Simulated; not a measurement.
# TlBr: pressure against volume

The task here is to estimate one member of a computed series from the others.

Computed with an electronic-structure code (DFT r²SCAN, scalar-relativistic, unless a step's input says otherwise).

**The system as given**

Symmetry: Fm-3m, No. 225, cubic system. Conventional cell: a = 6.684 Å, b = 6.684 Å, c = 6.684 Å, α = 90.00°, β = 90.00°, γ = 90.00°. Around Tl (site symmetry m-3m) lie 6 Br at 3.34 Å. Br (site symmetry m-3m) is surrounded by 6 Tl at 3.34 Å.

Structure file:

```cif
data_structure
_symmetry_space_group_name_H-M 'P 1'
_symmetry_Int_Tables_number 1
_cell_length_a 4.7264
_cell_length_b 4.7264
_cell_length_c 4.7264
_cell_angle_alpha 60.000
_cell_angle_beta 60.000
_cell_angle_gamma 60.000
_cell_volume 74.66
loop_
_atom_site_label
_atom_site_type_symbol
_atom_site_fract_x
_atom_site_fract_y
_atom_site_fract_z
_atom_site_occupancy
Tl1 Tl 0.00000 0.00000 0.00000 1
Br1 Br 0.50000 0.50000 0.50000 1
```

Structure from a Materials Project entry, not relaxed further.

Atoms are numbered in the order of the input: Tl1, Br2.

The first run:

The input, input.yaml:

```yaml
crystal:
  lattice:
    - [0.0, 3.2743980475, 3.2743980475]
    - [3.2743980475, 0.0, 3.2743980475]
    - [3.2743980475, 3.2743980475, 0.0]
  atoms:
    - { symbol: Tl, position: [0.0, 0.0, 0.0] }
    - { symbol: Br, position: [0.5, 0.5, 0.5] }
kpoints:
  mp_grid: { grid: [6, 6, 6] }
scf:
  occupations: { method: fermi_dirac, width: 0.02 }
hamiltonian:
  xc: r2scan
  pseudopotentials: { kind: all_electron, lapw: { basis_error: 0.001 } }
output:
  forces: true
  stress: true
  eigenvalues: true
```

Steps of the session up to this table: Volume × 0.9405, LAPW; Volume × 0.9405, PAW; Volume × 0.9405, crystal datasets; Volume × 0.98, LAPW; Volume × 0.98, PAW; Volume × 1.02, LAPW; Volume × 1.02, PAW; Volume × 1.06, LAPW; Volume × 1.06, PAW; Volume × 1.06, crystal datasets.

One table of the session follows, with a row left open; its other results are not shown here.

It belongs to the step «Fits». 

| method | volume (Å³/atom) | gap on the k mesh (eV) |
| --- | --- | --- |
| LAPW | 35.107 | 2.27 |
| LAPW | 36.582 | ? |
| LAPW | 37.328 | 2.51 |
| LAPW | 38.075 | 2.58 |
| LAPW | 39.568 | 2.70 |
| PAW | 35.107 | 2.27 |
| PAW | 36.582 | 2.43 |
| PAW | 37.328 | 2.51 |
| PAW | 38.075 | 2.58 |
| PAW | 39.568 | 2.70 |
| crystal datasets | 35.107 | 2.27 |
| crystal datasets | 37.328 | 2.51 |
| crystal datasets | 39.568 | 2.70 |

Q: Estimate the row for LAPW, 36.582 from the others.

The run gave: gap on the k mesh (eV): 2.44. In the column «gap on the k mesh (eV)» it lies between PAW, 36.582 (2.43) and LAPW, 37.328 (2.51).

To keep in mind: Warnings in the runs' records: gradients without spin orbit, crystal datasets made.

Cost: 13 timed runs behind this (inputs of 2 atoms) took 5.8 to 20 s of wall time each (median 7.9 s), on one thread (processor not recorded). The program was a development build.
